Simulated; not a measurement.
Simulated. Plane-wave DFT: an element X is put into a periodic supercell of the crystal below and the atoms relax. X is one of the candidates, and is told by the neutral defect's formation energy over the elements (uncorrected), its moments where the run had spin, and its relaxed neighbours, eight at most.

```
cell
1.0
     6.1387   -1.5237    0.0036
     6.1387    1.5237    0.0036
    -1.3804    0.0000    5.6442
Ga O
4 6
Direct
  0.3413 0.3413 0.6854
  0.6587 0.6587 0.3146
  0.9095 0.9095 0.2046
  0.0905 0.0905 0.7954
  0.5038 0.5038 0.7441
  0.4962 0.4962 0.2559
  0.8268 0.8268 0.4372
  0.1732 0.1732 0.5628
  0.1653 0.1653 0.1096
  0.8347 0.8347 0.8904
```

- host atoms in supercell: 40
- functional: PBEsol
- wave cutoff: 420 eV
- k mesh: 2, 2, 2
- k shift: 0.5, 0.5, 0.5 mesh steps
- gaussian smearing: 0.02 eV
- start displacement: 0 angstrom
- electrons started on: no chosen atoms
- candidate elements: P, S, Ca, Mn, Zr, Bi
- found formation energy: 3.277 eV
- found largest move from host sites: 0.421 angstrom

```csv
supercell vector,supercell times a (host cell vectors),supercell times b (host cell vectors),supercell times c (host cell vectors)
A,0,-1,-1
B,-2,1,0
C,-2,2,-1
```

```tsv
change element	change kind	change place a (host cell vectors)	change place b (host cell vectors)	change place c (host cell vectors)
X	on Ga	-2.6587	1.3413	-1.3146
```

| found neighbour element | found neighbour distance (angstrom) |
| --- | --- |
| O | 2.21 |
| O | 2.242 |
| O | 2.261 |
| O | 2.335 |
| O | 2.35 |
| O | 2.36 |

Which element is X?

Bi.

Caveats: the supercell is small.

Cost: 4 timed runs behind this (inputs of 10 to 40 atoms) took 5.8 to 74 s of wall time each, on 8 threads of Arm Neoverse V2. Of these: PBEsol single point (40 atoms), 5.8 s; PBEsol cell relaxation (10 atoms), 15 s; PBEsol relaxation (40 atoms), 74 s. Launch command: `dft run input.yaml --threads 8 --pin off --max-ram 16384MiB --backend cpu --events-out ev --progress --plain --runs-dir out`. Each time covers all that its run computed. The machines were shared with other jobs. The program was a development build.
